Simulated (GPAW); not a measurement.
# GeS2 (P4_2/nmc) in GPAW: reference runs

Reference runs on GeS2: the cell as given and a disturbed copy.

Program: GPAW 26.7.0. These are calculated values, not measurements. Logs are shortened: lines on timing, memory, paths and dates and some standing lists are left out, and cuts for length are marked. The log counts tension as positive stress, the text compression.

### 1 The crystal as given

It takes space group P4_2/nmc (No. 137, tetragonal). Conventional cell: a = 3.487 Å, b = 3.487 Å, c = 11.380 Å, α = 90.00°, β = 90.00°, γ = 90.00°. Ge (site symmetry -4m2) is surrounded by 4 S at 2.24 Å. Around S (site symmetry 2mm) lie 2 Ge at 2.24 Å.

Measurements of this composition are mostly on another form, of space group No. 14.

### 2 Single point, PBE

Contents of run.py:

```python
from ase import Atoms
from ase.dft.bandgap import bandgap
from ase.io import write
from ase.units import Bohr, GPa
from gpaw import GPAW, PW
from gpaw.elf import elf_from_dft_calculation

atoms = Atoms(['Ge', 'Ge', 'S', 'S', 'S', 'S'],
              cell=[[3.48734955, 0.0, 0.0],
                    [0.0, 3.48734955, 0.0],
                    [0.0, 0.0, 11.38042621]],
              scaled_positions=[[0.5, 0.5, 0.0],
                                [0.0, 0.0, 0.5],
                                [0.5, 0.0, 0.12345634],
                                [0.5, 0.0, 0.62345634],
                                [0.0, 0.5, 0.37654366],
                                [0.0, 0.5, 0.87654366]],
              pbc=True)

calc = GPAW(mode=PW(600),
            xc='PBE',
            kpts={'size': (8, 8, 3), 'gamma': True},
            occupations={'name': 'fermi-dirac', 'width': 0.05},
            nbands=30,
            convergence={'density': 1e-05, 'energy': 1e-05},
            maxiter=150,
            txt='gpaw.txt')
atoms.calc = calc
energy = atoms.get_potential_energy()
forces = atoms.get_forces()
stress = atoms.get_stress()
calc.write('gs.gpw')
write('result.traj', atoms)
print(f'Energy: {energy:.6f} eV')
print('Forces (eV/A):')
print(forces.round(4))
print('Stress (GPa):', (stress / GPa).round(3))
print('Fermi level:', round(calc.get_fermi_level(), 4), 'eV')
print(f'Gap: {bandgap(calc)[0]:.4f} eV, direct: {bandgap(calc, direct=True)[0]:.4f} eV')

# fields on the real-space grid
write('density.cube', atoms, data=calc.get_pseudo_density() * Bohr**3)
write('potential.cube', atoms, data=calc.get_electrostatic_potential())
write('elf.cube', atoms, data=elf_from_dft_calculation(calc).data)
```

Potentials or basis: GPAW PAW data sets (gpaw-data 1.2.1), pw.

Run with:

```
$ OMP_NUM_THREADS=1 python run.py
```

gpaw.txt:

```text
__  _  _
 | _ |_)|_||  |
 |__||  | ||/\| - 26.7.0

Input parameters:
  mode=PW(ecut=600.0),
  convergence={'density': 1e-05, 'energy': 1e-05},
  kpts=MonkhorstPack(size=(8, 8, 3), gamma=True),
  maxiter=150,
  nbands=30,
  occupations=Occupations(name='fermi-dirac', width=0.05),
  xc=XC(name='PBE')

Diagonalizing LCAO Hamiltonian
Converting LCAO to pw mode
   .--------.
  /|        |
 * |        |
 |S|        |
 | |        |
 | |        |
 | |        |
 | |  S     |
 | |        |
 Ge|        |
 |S|        |
 | |        |
 | |        |
 | |        |
 | .--S-----.
 |/    Ge  /
 *--------*

Atoms  # Å, Bohr magnetons
|   | symbol |        x |        y |        z |    initial magnetic moments |
|---|--------|----------|----------|----------|-----------------------------|
| 0 |     Ge | 1.743675 | 1.743675 | 0.000000 | ( 0.0000,  0.0000,  0.0000) |
| 1 |     Ge | 0.000000 | 0.000000 | 5.690213 | ( 0.0000,  0.0000,  0.0000) |
| 2 |      S | 1.743675 | 0.000000 | 1.404986 | ( 0.0000,  0.0000,  0.0000) |
| 3 |      S | 1.743675 | 0.000000 | 7.095199 | ( 0.0000,  0.0000,  0.0000) |
| 4 |      S | 0.000000 | 1.743675 | 4.285227 | ( 0.0000,  0.0000,  0.0000) |
| 5 |      S | 0.000000 | 1.743675 | 9.975440 | ( 0.0000,  0.0000,  0.0000) |

Unit cell  # Å
| periodic |        x |        y |         z |   lengths |    angles |
|----------|----------|----------|-----------|-----------|-----------|
|      yes | 3.487350 | 0.000000 |  0.000000 |  3.487350 | 90.000000 |
|      yes | 0.000000 | 3.487350 |  0.000000 |  3.487350 | 90.000000 |
|      yes | 0.000000 | 0.000000 | 11.380426 | 11.380426 | 90.000000 |

Number of symmetries: 8
Symmetry operations  # r_c * U_cc + t_c -> r_c
|   | kind |            matrix            |
|---|------|------------------------------|
| 0 |  E   |  1, 0, 0,  0, 1, 0,  0, 0, 1 |
| 1 |  σ   |  1, 0, 0,  0,-1, 0,  0, 0, 1 |
| 2 |  C2  |  0, 1, 0,  1, 0, 0,  0, 0,-1 |
| 3 |  S4  |  0, 1, 0, -1, 0, 0,  0, 0,-1 |
| 4 |  S4  |  0,-1, 0,  1, 0, 0,  0, 0,-1 |
| 5 |  C2  |  0,-1, 0, -1, 0, 0,  0, 0,-1 |
| 6 |  σ   | -1, 0, 0,  0, 1, 0,  0, 0, 1 |
| 7 |  C2  | -1, 0, 0,  0,-1, 0,  0, 0, 1 |

BZ-sampling:
  Number of BZ points: 192
  Number of IBZ points: 30

  Monkhorst-Pack size: [8, 8, 3]
  Monkhorst-Pack shift: [0.0625, 0.0625, 0.0]

K-points  # in reciprocal-cell coordinates
|     |                                coordinates |     weight |
|-----|--------------------------------------------|------------|
|   0 | (  0.00000000,   0.00000000,   0.00000000) | 0.00520833 |
|   1 | (  0.00000000,   0.00000000,   0.33333333) | 0.01041667 |
|   2 | (  0.12500000,   0.00000000,   0.00000000) | 0.02083333 |
|   3 | (  0.12500000,   0.00000000,   0.33333333) | 0.04166667 |
|   4 | (  0.12500000,   0.12500000,   0.00000000) | 0.02083333 |
|   5 | (  0.12500000,   0.12500000,   0.33333333) | 0.04166667 |
|   6 | (  0.25000000,   0.00000000,   0.00000000) | 0.02083333 |
|   7 | (  0.25000000,   0.00000000,   0.33333333) | 0.04166667 |
|   8 | (  0.25000000,   0.12500000,   0.00000000) | 0.04166667 |
|   9 | (  0.25000000,   0.12500000,   0.33333333) | 0.08333333 |
| ... |                                            |            |
|  29 | (  0.50000000,   0.50000000,   0.33333333) | 0.01041667 |

Plane wave coefficients: 4658
Cutoff: 600.0 eV

Spin-components: 1 (collinear spins)
Bands:           30
Projectors:      30
Spin-degeneracy: 2
Datatype:        complex128

Parallelization:
  kpt:    1
  domain: 1
  band:   1

Density:
  Valence electrons: 32.0
  Components: 1
  Grid points: [20 20 70]
  Charge: 0.0  # |e|

Potential:
  Grid points: [20 20 70]

species:
  Ge:
    name:    Germanium
    Z:       32.0
    valence: 4
    core:    28
    charge:  0.0  # [|e|]
    compensation charges:
      type: gauss
      rc: 0.32  # [Å]
      lmax: 2
    cutoffs:
      filter: 1.77  # [Å]
      core: 3.42  # [Å]
    projectors
    | kind |    occ | energy [eV] | rcut [Å] |
    |------|--------|-------------|----------|
    |   4s |  2.000 |     -11.726 |    1.005 |
    |   4p |  2.000 |      -3.896 |    1.005 |
    |    s |        |      15.485 |    1.005 |
    |    p |        |      23.315 |    1.005 |
    |    d |        |       0.000 |    1.005 |

    Using partial waves for Ge as LCAO basis

  S:
    name:    Sulfur
    Z:       16.0
    valence: 6
    core:    10
    charge:  0.0  # [|e|]
    compensation charges:
      type: gauss
      rc: 0.24  # [Å]
      lmax: 2
    cutoffs:
      filter: 1.77  # [Å]
      core: 1.66  # [Å]
    projectors
    | kind |    occ | energy [eV] | rcut [Å] |
    |------|--------|-------------|----------|
    |   3s |  2.000 |     -17.254 |    0.974 |
    |   3p |  4.000 |      -7.008 |    0.979 |
    |    s |        |       9.957 |    0.974 |
    |    p |        |      20.203 |    0.979 |
    |    d |        |       0.000 |    0.900 |

    Using partial waves for S as LCAO basis

Reference energy: -157625.755295  # eV

eigensolver:
  PPCG
  Converge bands: occupied
  niter=2

density mixing:
  MSR1-Mixer
  Pratt-step length: 0.05
  Maximum mixing coefficient: 0.75
  Old densities: 10
  SVD Regularization: 0.005
  Good broyden scale: 1.0
  Trust region scale: 1.0
  Backstep threshold: 4.0
  History deletion threshold: 6.0
  Fourier metric: weight=20.0, sigma=0.015

occupation numbers:
  Fermi-Dirac:
    width: 0.0500  # eV

poisson solver:
  ecut: 4800.0  # eV

xc functional:
  name: PBE with 2 nearest neighbor stencil

convergence criteria:
- Maximum integral of absolute [dens]ity change: 1e-05 electrons / valence electron
- Maximum [total energy] change in last 3 cyles: 1e-05 eV / valence electron
- Maximum integral of absolute [eigenst]ate change: 4e-08 eV^2 / valence electron
maximum number of iterations: 150

SCF iterations
|iter     | |      energy | eigst |  dens |
|---------|-|-------------|-------|-------|
|iter:   1| |  -27.926408 | -0.05 |       |
|iter:   2| |  -27.773975 | -1.79 | -0.93 |
|iter:   3| |  -27.152356 | -1.52 | -0.96 |
|iter:   4| |  -27.067625 | -2.22 | -1.42 |
|iter:   5| |  -27.062973 | -3.54 | -1.85 |
|iter:   6| |  -27.062519 | -4.09 | -2.13 |
|iter:   7| |  -27.062557 | -5.34 | -3.01 |
|iter:   8| |  -27.062560c| -6.82 | -3.66 |
|iter:   9| |  -27.062561c| -7.78c| -4.27 |
|iter:  10| |  -27.062561c| -8.01c| -4.70 |
|iter:  11| |  -27.062561c| -8.53c| -5.26c|

Converged in 11 steps
Energy contributions relative to reference atoms: (reference = -157625.755295)

Energy contributions:
  Kinetic:          48.445487
  Coulomb:         -45.421235
  Zero:              0.432555
  External:          0.000000
  Xc:              -30.519367
  Entropy:          -0.000001
  Spinorbit:         0.000000
  ----------------------------
  Free energy:     -27.062561
  Extrapolated:    -27.062561

dipole moment: (-33.721162, -33.721162, -36.936045)  # |e|*Ang

Fermi level: 4.579
Eigenvalues  # (at kpt = [0.000, 0.000, 0.000])
| band index |      eig [eV] | occ [0-2] |
|------------|---------------|-----------|
|          0 |       -10.915 |     2.000 |
|        ... |               |           |
|          8 |         0.841 |     2.000 |
|          9 |         0.841 |     2.000 |
|         10 |         1.100 |     2.000 |
|         11 |         2.725 |     2.000 |
|         12 |         3.371 |     2.000 |
|         13 |         3.371 |     2.000 |
[... 8 lines left out ...]
|         22 |         9.709 |     0.000 |
|         23 |        10.207 |     0.000 |
|        ... |               |           |
|         29 |        13.226 |     0.000 |

Gap: 1.138 eV
Transition (v -> c):
  (s=0, k=20, n=15, [0.50, 0.00, 0.00]) -> (s=0, k=0, n=16, [0.00, 0.00, 0.00])
Direct/indirect transitions are different
Direct gap: 1.386 eV
Transition at: (s=0, k=0, n=15, [0.00, 0.00, 0.00])

Forces  # eV/Ang
|       x |       y |        z |
|---------|---------|----------|
| 0.00000 | 0.00000 |  0.00000 |  # Ge   0
| 0.00000 | 0.00000 |  0.00000 |  # Ge   1
| 0.00000 | 0.00000 |  0.37969 |  # S    2
| 0.00000 | 0.00000 |  0.38000 |  # S    3
| 0.00000 | 0.00000 | -0.38000 |  # S    4
| 0.00000 | 0.00000 | -0.37969 |  # S    5

Stress tensor  # eV/Ang^3
|         x |         y |         z |
|-----------|-----------|-----------|
| -0.015335 |  0.000000 |  0.000000 |
|  0.000000 | -0.015335 |  0.000000 |
|  0.000000 |  0.000000 | -0.021530 |

# Writing to gs.gpw (mode='')
```

It took 81 s on 1 thread of Intel Xeon Platinum 8259CL at 2.50GHz (Skylake/Cascade Lake), shared host; peak memory 0.27 GiB.

What came out:

* Free energy: -27.0626 eV
* Pressure: 2.8 GPa
* Largest force: 0.380 eV/Å
* Band gap on the k mesh: 1.14 eV, indirect (least direct gap 1.39 eV)

Forces in eV/Å, atoms in the order of the input:
```
Ge   0.000  0.000  0.000
Ge   0.000  0.000  0.000
S    0.000  0.000  0.380
S    0.000  0.000  0.380
S    0.000  0.000 -0.380
S    0.000  0.000 -0.380
```

Stress tensor (GPa, compression positive):
```
2.46 0.00 0.00
0.00 2.46 0.00
0.00 0.00 3.45
```

Levels at points of the mesh, in eV from the valence-band top:
```tsv
k point	band 12	band 13	band 14	band 15	band 16	band 17	band 18	band 19	band 20	band 21
(0.00, 0.00, 0.00)	-1.20	-0.56	-0.56	-0.25	-0.25	1.14	1.88	2.07	2.14	5.63
(0.50, 0.00, 0.00)	-2.63	-1.73	-1.73	0.00	0.00	1.68	1.68	4.44	4.44	4.97
(0.50, 0.50, 0.00)	-3.15	-2.95	-2.95	-1.76	-1.75	2.02	2.02	2.77	2.77	3.91
```

Caveat: an odd mesh through Γ misses points on the zone boundary, where band edges often lie; this functional lacks dispersion, which binds the layers, so the pressure and a relaxed spacing across them are unreliable.

### 3 Single point, PBE (atoms moved at random, drawn with an rms of 0.05 Å)

Contents of run.py:

```python
from ase import Atoms
from ase.dft.bandgap import bandgap
from ase.io import write
from ase.units import GPa
from gpaw import GPAW, PW

atoms = Atoms(['Ge', 'Ge', 'S', 'S', 'S', 'S'],
              cell=[[3.48734955, 0.0, 0.0],
                    [0.0, 3.48734955, 0.0],
                    [0.0, 0.0, 11.38042621]],
              scaled_positions=[[0.494374, 0.501887, -0.001662],
                                [-0.000748, -0.017576, 0.503025],
                                [0.502651, 0.005402, 0.125941],
                                [0.497693, 0.00793, 0.626225],
                                [-0.00618, 0.496433, 0.375953],
                                [-0.005295, 0.512761, 0.877975]],
              pbc=True)

calc = GPAW(mode=PW(600),
            xc='PBE',
            kpts={'size': (8, 8, 3), 'gamma': True},
            occupations={'name': 'fermi-dirac', 'width': 0.05},
            nbands=30,
            convergence={'density': 1e-05, 'energy': 1e-05},
            maxiter=150,
            txt='gpaw.txt')
atoms.calc = calc
energy = atoms.get_potential_energy()
forces = atoms.get_forces()
stress = atoms.get_stress()
calc.write('gs.gpw')
write('result.traj', atoms)
print(f'Energy: {energy:.6f} eV')
print('Forces (eV/A):')
print(forces.round(4))
print('Stress (GPa):', (stress / GPa).round(3))
print('Fermi level:', round(calc.get_fermi_level(), 4), 'eV')
print(f'Gap: {bandgap(calc)[0]:.4f} eV, direct: {bandgap(calc, direct=True)[0]:.4f} eV')
```

Potentials or basis: GPAW PAW data sets (gpaw-data 1.2.1), pw.

Run with:

```
$ OMP_NUM_THREADS=1 python run.py
```

gpaw.txt:

```text
__  _  _
 | _ |_)|_||  |
 |__||  | ||/\| - 26.7.0

Input parameters:
  mode=PW(ecut=600.0),
  convergence={'density': 1e-05, 'energy': 1e-05},
  kpts=MonkhorstPack(size=(8, 8, 3), gamma=True),
  maxiter=150,
  nbands=30,
  occupations=Occupations(name='fermi-dirac', width=0.05),
  xc=XC(name='PBE')

Diagonalizing LCAO Hamiltonian
Converting LCAO to pw mode
   .--------.
  /|  Ge    |
 * |        |
 | |       S|
 | |        |
 | |        |
 | |        |
 | | S      Ge
 | |        |
 | |        |
 | |       S|
 | |        |
 | |        |
 | |        |
 | .--S-----.
 |/        /
 *--------*

Atoms  # Å, Bohr magnetons
|   | symbol |         x |         y |         z |    initial magnetic moments |
|---|--------|-----------|-----------|-----------|-----------------------------|
| 0 |     Ge |  1.724055 |  1.750255 | -0.018914 | ( 0.0000,  0.0000,  0.0000) |
| 1 |     Ge | -0.002609 | -0.061294 |  5.724639 | ( 0.0000,  0.0000,  0.0000) |
| 2 |      S |  1.752920 |  0.018839 |  1.433262 | ( 0.0000,  0.0000,  0.0000) |
| 3 |      S |  1.735629 |  0.027655 |  7.126707 | ( 0.0000,  0.0000,  0.0000) |
| 4 |      S | -0.021552 |  1.731235 |  4.278505 | ( 0.0000,  0.0000,  0.0000) |
| 5 |      S | -0.018466 |  1.788177 |  9.991730 | ( 0.0000,  0.0000,  0.0000) |

Unit cell  # Å
| periodic |        x |        y |         z |   lengths |    angles |
[... 141 lines left out ...]
SCF iterations
|iter     | |      energy | eigst |  dens |
|---------|-|-------------|-------|-------|
|iter:   1| |  -27.898084 | -0.05 |       |
|iter:   2| |  -27.742305 | -1.80 | -0.93 |
|iter:   3| |  -27.162274 | -1.53 | -0.96 |
|iter:   4| |  -27.204738 | -2.25 | -1.40 |
|iter:   5| |  -27.063830 | -2.72 | -1.53 |
|iter:   6| |  -27.033751 | -3.49 | -1.82 |
|iter:   7| |  -27.033244 | -4.18 | -2.19 |
|iter:   8| |  -27.033266 | -5.56 | -3.05 |
|iter:   9| |  -27.033266c| -6.35 | -3.53 |
|iter:  10| |  -27.033266c| -7.28 | -3.91 |
|iter:  11| |  -27.033266c| -7.48c| -4.49 |
|iter:  12| |  -27.033266c| -8.18c| -4.97 |
|iter:  13| |  -27.033266c| -8.81c| -5.52c|

Converged in 13 steps
Energy contributions relative to reference atoms: (reference = -157625.755295)

Energy contributions:
  Kinetic:          45.850530
  Coulomb:         -43.272822
  Zero:              0.438105
  External:          0.000000
  Xc:              -30.049077
  Entropy:          -0.000003
  Spinorbit:         0.000000
  ----------------------------
  Free energy:     -27.033267
  Extrapolated:    -27.033266

dipole moment: (33.094080, -11.315421, 36.250324)  # |e|*Ang

Fermi level: 4.612
Eigenvalues  # (at kpt = [0.000, 0.000, 0.000])
| band index |      eig [eV] | occ [0-2] |
|------------|---------------|-----------|
|          0 |       -10.887 |     2.000 |
|        ... |               |           |
|          8 |         0.919 |     2.000 |
|          9 |         1.009 |     2.000 |
|         10 |         1.154 |     2.000 |
|         11 |         2.719 |     2.000 |
|         12 |         3.295 |     2.000 |
|         13 |         3.464 |     2.000 |
[... 8 lines left out ...]
|         22 |         9.686 |     0.000 |
|         23 |        10.166 |     0.000 |
|        ... |               |           |
|         29 |        13.292 |     0.000 |

Gap: 0.942 eV
Transition (v -> c):
  (s=0, k=11, n=15, [0.00, 0.50, 0.00]) -> (s=0, k=0, n=16, [0.00, 0.00, 0.00])
Direct/indirect transitions are different
Direct gap: 1.236 eV
Transition at: (s=0, k=0, n=15, [0.00, 0.00, 0.00])

Forces  # eV/Ang
|        x |        y |        z |
|----------|----------|----------|
|  0.03380 |  0.09594 |  1.09423 |  # Ge   0
| -0.06425 |  0.41791 | -0.52296 |  # Ge   1
| -0.04639 | -0.07677 | -0.24015 |  # S    2
|  0.03909 | -0.06248 |  0.37188 |  # S    3
|  0.02689 | -0.35200 |  0.14783 |  # S    4
|  0.01089 | -0.02263 | -0.85090 |  # S    5

Stress tensor  # eV/Ang^3
|         x |         y |         z |
|-----------|-----------|-----------|
| -0.019357 | -0.000056 |  0.000398 |
| -0.000056 | -0.007346 | -0.002529 |
|  0.000398 | -0.002529 | -0.014511 |

# Writing to gs.gpw (mode='')
```

stdout:

```text
Energy: -27.033266 eV
Forces (eV/A):
[[ 0.0338  0.0959  1.0942]
 [-0.0642  0.4179 -0.523 ]
 [-0.0464 -0.0768 -0.2401]
 [ 0.0391 -0.0625  0.3719]
 [ 0.0269 -0.352   0.1478]
 [ 0.0109 -0.0226 -0.8509]]
Stress (GPa): [-3.101 -1.177 -2.325 -0.405  0.064 -0.009]
Fermi level: 4.6124 eV
Gap: 0.9418 eV, direct: 1.2364 eV
```

Wall time 4.2 min (1 thread of Intel Xeon Platinum 8259CL at 2.50GHz (Skylake/Cascade Lake), shared host); peak memory 0.51 GiB.

Results:

- Free energy: -27.0333 eV
- Pressure: 2.2 GPa
- Largest force: 1.099 eV/Å
- Band gap on the k mesh: 0.94 eV, indirect (least direct gap 1.24 eV)

Forces on the atoms (eV/Å):
```
Ge   0.034  0.096  1.094
Ge  -0.064  0.418 -0.523
S   -0.046 -0.077 -0.240
S    0.039 -0.062  0.372
S    0.027 -0.352  0.148
S    0.011 -0.023 -0.851
```

Stress tensor (GPa, compression positive):
```
 3.10  0.01 -0.06
 0.01  1.18  0.41
-0.06  0.41  2.32
```

Caveat: an odd mesh through Γ misses points on the zone boundary, where band edges often lie.
